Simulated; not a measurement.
Crystal: LaSb.

```
La Sb
1.0
     0.00000    3.24500    3.24500
     3.24500    0.00000    3.24500
     3.24500    3.24500    0.00000
La Sb
1 1
Direct
  0.00000 0.00000 0.00000
  0.50000 0.50000 0.50000
```

```yaml
Program: an electronic-structure code
Task: relaxation of cell and atoms
Functional: r2SCAN
Potentials_or_basis: built-in PAW
Cutoff: "500 eV (not typed: the program's choice for these potentials)"
k_mesh: 7 × 7 × 7
Occupations: fermi-dirac, width 0.05 eV
Spin: no spin polarisation
Hubbard_terms: La f U = 6 eV
```

At the start: volume 34.17 Å³/atom.

Problem. How do energy, volume and symmetry change on relaxing?

Solution. It ends after 5 steps and the volume is 35.61 Å³/atom (+4.2 %); space group Fm-3m (No. 225, to 0.05 Å).

The path:
```
step  energy change (eV)  largest force (eV/Å)  volume (Å³)
   1              0.0000                0.0000        68.34
   2             -0.0090                0.0000        73.53
   3             -0.0211                0.0000        71.38
   4             -0.0212                0.0000        71.23
   5             -0.0215                0.0000        71.23
```

Final structure:
```xyz
2
Lattice="0.0000 3.2901 3.2901 3.2901 0.0000 3.2901 3.2901 3.2901 0.0000" Properties=species:S:1:pos:R:3 pbc="T T T"
La    0.0000    0.0000    0.0000
Sb    3.2901    3.2901    3.2901
```

Caveat: the magnetic or orbital state may not be the lowest; the plane-wave basis is chosen anew once the cell has moved, so the energies of steps on either side of that aren't comparable; U without spin polarisation on a metal has little footing; the PAW data sets come from PBE, with cores solved anew for the run's functional, which leaves a small shift of forces and pressure; the U is typed as a test and isn't derived for this compound.

The r2SCAN+U cell relaxation behind this (2 atoms in its input) took 16 s (wall time) on 2 threads of Arm Neoverse V1, with a peak memory of 0.6 GiB. Launch command: `dft run input.yaml --threads 2 --pin off --max-ram 5632MiB --backend cpu --events-out ev --progress --plain --runs-dir out`. The host was shared with other jobs. The program was a development build.
